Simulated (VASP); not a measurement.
# Ga2AsP (P1) in VASP: single point with PBEsol

Aim: the single point of Ga2AsP with PBEsol.

Everything below comes from runs of VASP 6.6.1. Logs are shortened: lines on timing, memory, paths and dates and some standing lists are left out, and cuts for length are marked.

## Step 1: The cell of the first run

The typed cell holds 4 atoms: a = 6.807 Å, b = 6.807 Å, c = 6.807 Å, α = 33.56°, β = 33.56°, γ = 33.56°.

The cell comes from a database or a generator and needn't be the stable form of this composition.

## Step 2: Single point, PBEsol (one atom moved)

Input file INCAR:

```
SYSTEM = Ga2AsP
ALGO = Fast
EDIFF = 1E-6
ENCUT = 520
GGA = PS
ISIF = 2
ISMEAR = 0
LASPH = .TRUE.
LCHARG = .TRUE.
LELF = .TRUE.
LREAL = .FALSE.
LVHAR = .TRUE.
LWAVE = .FALSE.
NBANDS = 26
NELM = 100
PREC = Accurate
SIGMA = 0.02
```

Input file KPOINTS:

```
k-points
0
G
  9 9 9
  0 0 0
```

Input file POSCAR:

```
Ga2AsP
1.0
    1.9651094380      1.1345564630      6.4172648725
   -1.9651094380      1.1345564630      6.4172648725
    0.0000000000     -2.2691129261      6.4172648725
Ga P As
2 1 1
Direct
    0.9975557000      0.9975557000      0.9975557000
    0.5024910400      0.5024910400      0.5024910400
    0.6364695240      0.6135700360      0.6250197800
    0.1249334700      0.1249334700      0.1249334700
```

Potentials or basis: VASP PAW PBE potentials, release 64 (Ga_d, P, As).

On the command line:

```
$ cat potpaw_PBE.64/Ga_d/POTCAR potpaw_PBE.64/P/POTCAR potpaw_PBE.64/As/POTCAR > POTCAR
$ mpirun -np 1 vasp_std > vasp.out
```

OUTCAR:

```text
SYSTEM = Ga2AsP
   EDIFF = 1E-6
   ENCUT = 520
   GGA = PS
   ISIF = 2
   ISMEAR = 0
   LASPH = .TRUE.
   LREAL = .FALSE.
   NELM = 100
   PREC = Accurate

 ion  position               nearest neighbor table
   1  0.998  0.998  0.998-   3 2.35   3 2.39   3 2.43   4 2.45
   2  0.502  0.502  0.502-   3 2.36   4 2.42   4 2.42   4 2.42
   3  0.636  0.614  0.625-   1 2.35   2 2.36   1 2.39   1 2.43
   4  0.125  0.125  0.125-   2 2.42   2 2.42   2 2.42   1 2.45

  LATTYP: Found a trigonal (rhomboedric) cell.
 ALAT       =     6.8066263240
 COS(alpha) =     0.8332984413

  Lattice vectors:

 A1 = (   1.9651094380,   1.1345564630,   6.4172648725)
 A2 = (  -1.9651094380,   1.1345564630,   6.4172648725)
 A3 = (   0.0000000000,  -2.2691129261,   6.4172648725)

Analysis of symmetry for initial positions (statically):
=====================================================================
 Subroutine PRICEL returns:
 Original cell was already a primitive cell.

 Routine SETGRP: Setting up the symmetry group for a
 trigonal (rhombohedral) supercell.

 Subroutine GETGRP returns: Found  1 space group operations
 (whereof  1 operations were pure point group operations)
 out of a pool of 12 trial point group operations.

The static configuration has the point symmetry C_1 .

Analysis of symmetry for dynamics (positions and initial velocities):
=====================================================================
 Subroutine PRICEL returns:
 Original cell was already a primitive cell.

 Routine SETGRP: Setting up the symmetry group for a
 trigonal (rhombohedral) supercell.

 Subroutine GETGRP returns: Found  1 space group operations
 (whereof  1 operations were pure point group operations)
 out of a pool of 12 trial point group operations.

The dynamic configuration has the point symmetry C_1 .

 Subroutine INISYM returns: Found  1 space group operations
 (whereof  1 operations are pure point group operations),
 and found     1 'primitive' translations

----------------------------------------------------------------------------------------

                                     Primitive cell

  volume of cell :      85.8448

  direct lattice vectors                    reciprocal lattice vectors
     1.965109438  1.134556463  6.417264872     0.254438756  0.146900284  0.051943209
    -1.965109438  1.134556463  6.417264872    -0.254438756  0.146900284  0.051943209
     0.000000000 -2.269112926  6.417264872     0.000000000 -0.293800568  0.051943209

  length of vectors
     6.806626324  6.806626324  6.806626324     0.298356952  0.298356952  0.298356952

  position of ions in fractional coordinates (direct lattice)
     0.997555700  0.997555700  0.997555700
     0.502491040  0.502491040  0.502491040
     0.636469524  0.613570036  0.625019780
     0.124933470  0.124933470  0.124933470

  ion indices of the primitive-cell ions
   primitive index   ion index
                 1           1
                 2           2
                 3           3
                 4           4

----------------------------------------------------------------------------------------

 KPOINTS: k-points

Automatic generation of k-mesh.
 Grid dimensions read from file:
 generate k-points for:    9    9    9

 Generating k-lattice:

  Cartesian coordinates                     Fractional coordinates (reciprocal lattice)
     0.028270973  0.016322254  0.005771468     0.111111111  0.000000000  0.000000000
    -0.028270973  0.016322254  0.005771468     0.000000000  0.111111111  0.000000000
     0.000000000 -0.032644508  0.005771468    -0.000000000 -0.000000000  0.111111111

  Length of vectors
     0.033150772  0.033150772  0.033150772

  Shift w.r.t. Gamma in fractional coordinates (k-lattice)
     0.000000000  0.000000000  0.000000000

 Subroutine IBZKPT returns following result:
 ===========================================

 Found    365 irreducible k-points:

 Following reciprocal coordinates:
            Coordinates               Weight
  0.000000  0.000000  0.000000      1.000000
  0.111111  0.000000  0.000000      2.000000
  0.000000  0.111111  0.000000      2.000000
 -0.000000 -0.000000  0.111111      2.000000
  0.222222 -0.000000  0.000000      2.000000
 -0.000000  0.222222  0.000000      2.000000
[... 16 lines left out ...]
  0.333333  0.111111  0.000000      2.000000
 -0.333333  0.000000 -0.111111      2.000000
 [... further k-points ...]
   k-points           NKPTS =    365   k-points in BZ     NKDIM =    365   number of bands    NBANDS=     26
   number of dos      NEDOS =    301   number of ions     NIONS =      4
   total plane-waves  NPLWV = 157464
   dimension x,y,z NGX =    54 NGY =   54 NGZ =   54
   dimension x,y,z NGXF=   108 NGYF=  108 NGZF=  108
   ions per type =               2   1   1
   NGX,Y,Z   is equivalent  to a cutoff of  13.19, 13.19, 13.19 a.u.
   NGXF,Y,Z  is equivalent  to a cutoff of  26.38, 26.38, 26.38 a.u.
 SYSTEM =  Ga2AsP
   PREC   = accura    normal or accurate (medium, high low for compatibility)
   ISTART =      0    job   : 0-new  1-cont  2-samecut
   ICHARG =      2    charge: 1-file 2-atom 10-const
   ISPIN  =      1    spin polarized calculation?
   LNONCOLLINEAR =      F non collinear calculations
   LSORBIT =      F    spin-orbit coupling
   LASPH  =      T    aspherical Exc in radial PAW
   ENCUT  =  520.0 eV  38.22 Ry    6.18 a.u.  12.66 12.66 12.66*2*pi/ulx,y,z
   NELM   =    100;   NELMIN=  2; NELMDL= -5     # of ELM steps
   EDIFF  = 0.1E-05   stopping-criterion for ELM
   LREAL  =      F    real-space projection
   EDIFFG = 0.1E-04   stopping-criterion for IOM
   NSW    =      0    number of steps for IOM
   IBRION =     -1    ionic relax: 0-MD 1-quasi-New 2-CG
   NFREE  =      0    steps in history (QN), initial steepest desc. (CG)
   ISIF   =      2    stress and relaxation
   ISYM   =      2    0-nonsym 1-usesym 2-fastsym
   POTIM  = 0.5000    time-step for ionic-motion
   TEBEG  =    0.0;   TEEND  =   0.0 temperature during run
   PSTRESS=    0.0 pullay stress
   NELECT =      36.0000    total number of electrons
   NUPDOWN=      -1.0000    fix difference up-down
   EMIN   =  10.00;   EMAX   =-10.00  energy-range for DOS
   EFERMI =   0.00;   METHOD = LEGACY
   ISMEAR =     0;   SIGMA  =   0.02  broadening in eV -4-tet -1-fermi 0-gaus
   EFERMI_NEDOS =   21; number of points for ismear=-14 and -15
   IALGO  =     68    algorithm
   IMIX   =      4    mixing-type and parameters
     AMIX     =   0.40;   BMIX     =  1.00
     AMIX_MAG =   1.60;   BMIX_MAG =  1.00
  volume/ion in A,a.u.               =      21.46       144.83
  Fermi-wavevector in a.u.,A,eV,Ry     =   1.225381  2.315633 20.429929  1.501557
  Thomas-Fermi vector in A             =   2.360421
   LORBIT       =      0    0 simple, 1 ext, 2 COOP (PROOUT), +10 PAW based schemes
   GGA     = PS    functional components
   LHFCALC =     F    Hartree Fock is set to
   AEXX    =    0.0000 exact exchange contribution
   IVDW    =     0    specifies the selected vdW correction
   LEPSILON=     F    determine dielectric tensor
   LRPA    =     F    only Hartree local field effects (RPA)
 non-spin polarized calculation
 RMM-DIIS sequential band-by-band and
 Gauss-broadening in eV      SIGMA  =   0.02
  energy-cutoff  :      520.00
  volume of cell :       85.84
 maximum number of plane-waves:      2343
 NGX is ok and might be reduce to    54
   NGX = 25   NGY = 25   NGZ = 25

 number of electron      36.0000004 magnetization

 Free energy of the ion-electron system (eV)
  ---------------------------------------------------
  ext. energy  EPLUGINS =         0.00000000
  ---------------------------------------------------
  free energy    TOTEN  =       -18.96445120 eV

  energy without entropy =      -18.96445120  energy(sigma->0) =      -18.96445120

 E-fermi :   4.4028     XC(G=0):  -9.8828

 val. band max:        4.2593060308   @ k =   0.0000   0.0000   0.0000
 cond. band min:       5.1583338557   @ k =   0.0000   0.0000   0.0000
 fundamental gap:      0.8990278249
 Fermi energy:         4.4028398804

 k-point     1 :       0.0000    0.0000    0.0000
  band No.  band energies     occupation
      1     -10.6427      2.00000
      2     -10.5828      2.00000
      3     -10.5745      2.00000
      4     -10.5072      2.00000
      5     -10.5053      2.00000
      6     -10.4805      2.00000
[... 18 lines left out ...]
     25       8.8619      0.00000
     26      11.9806      0.00000

 k-point     2 :       0.1111    0.0000    0.0000
  band No.  band energies     occupation
      1     -10.6429      2.00000
      2     -10.5817      2.00000
      3     -10.5767      2.00000
      4     -10.5091      2.00000
      5     -10.5043      2.00000
      6     -10.4803      2.00000
[... 18 lines left out ...]
     25       9.2900      0.00000
     26      12.3232      0.00000

 k-point     3 :       0.0000    0.1111    0.0000
  band No.  band energies     occupation
      1     -10.6424      2.00000
      2     -10.5874      2.00000
      3     -10.5707      2.00000
      4     -10.5075      2.00000
      5     -10.5059      2.00000
      6     -10.4802      2.00000
[... 18 lines left out ...]
     25       9.1990      0.00000
     26      12.3353      0.00000

 k-point     4 :      -0.0000   -0.0000    0.1111
  band No.  band energies     occupation
      1     -10.6426      2.00000
      2     -10.5849      2.00000
      3     -10.5734      2.00000
      4     -10.5084      2.00000
      5     -10.5050      2.00000
      6     -10.4803      2.00000
[... 18 lines left out ...]
     25       9.2469      0.00000
     26      12.3765      0.00000
[... 496 lines left out ...]
      1     -10.6443      2.00000
      2     -10.5881      2.00000
      3     -10.5719      2.00000
      4     -10.5117      2.00000
      5     -10.5029      2.00000
      6     -10.4831      2.00000
[... 18 lines left out ...]
     25      10.2601      0.00000
     26      11.5073      0.00000

 k-point    23 :       0.3333    0.1111    0.0000
  band No.  band energies     occupation
      1     -10.6500      2.00000
      2     -10.5967      2.00000
      3     -10.5645      2.00000
      4     -10.5155      2.00000
      5     -10.5003      2.00000
      6     -10.4892      2.00000
[... 18 lines left out ...]
     25      10.1665      0.00000
     26      12.1480      0.00000

 k-point    24 :      -0.3333    0.0000   -0.1111
  band No.  band energies     occupation
      1     -10.6505      2.00000
      2     -10.5981      2.00000
      3     -10.5617      2.00000
      4     -10.5153      2.00000
      5     -10.5003      2.00000
      6     -10.4892      2.00000
[... 18 lines left out ...]
     25      10.1515      0.00000
     26      12.0785      0.00000

 [... further k-points ...]
[... 5 lines left out ...]
  --------------------------------------------------------------------------------------
  -------------------------------------------------------------------------------------
  Total       -0.1653330     -0.1850756     -0.1591259     -0.2197041     -0.0151278      0.1493334
  in kB       -3.0857175     -3.4541851     -2.9698688     -4.1004792     -0.2823403      2.7871053
  external PRESSURE =      -3.1699238 kB  Pullay stress =       0.0000000 kB

 VOLUME and BASIS-vectors are now :
 -----------------------------------------------------------------------------
  energy-cutoff  :      520.00
  volume of cell :       85.84
      direct lattice vectors                 reciprocal lattice vectors
     1.965109438  1.134556463  6.417264872     0.254438756  0.146900284  0.051943209
    -1.965109438  1.134556463  6.417264872    -0.254438756  0.146900284  0.051943209
     0.000000000 -2.269112926  6.417264872     0.000000000 -0.293800568  0.051943209

 POSITION                                       TOTAL-FORCE (eV/Angst)
 -----------------------------------------------------------------------------------
      0.00000     -0.00000     19.20474         0.378919     -0.020832     -0.012693
      0.00000     -0.00000      9.67385         0.024376     -0.000835      0.032879
      0.04500     -0.00000     12.03275        -0.415875      0.021413      0.004549
      0.00000     -0.00000      2.40519         0.012581      0.000254     -0.024735
 -----------------------------------------------------------------------------------
    total drift:                                0.000096     -0.000005     -0.000149

  FREE ENERGIE OF THE ION-ELECTRON SYSTEM (eV)
  ---------------------------------------------------
  free  energy   TOTEN  =       -18.9644512023 eV

  energy  without entropy=      -18.9644512023  energy(sigma->0) =      -18.96445120
```

It took 28 min on 1 thread of Intel Xeon Platinum 8488C (Sapphire Rapids), shared host; peak memory 1 GiB.

What came out:

```
Free energy            : -18.9645 eV
Pressure               : -0.3 GPa
Largest force          : 0.416 eV/Å
Band gap on the k mesh : 0.90 eV, direct
```

Forces on the atoms (eV/Å):
```
Ga   0.379 -0.021 -0.013
Ga   0.024 -0.001  0.033
P   -0.416  0.021  0.005
As   0.013  0.000 -0.025
```

Caveat: the PAW data sets were made with another functional, which shifts forces and pressure a little; an odd mesh through Γ misses points on the zone boundary, where band edges often lie.
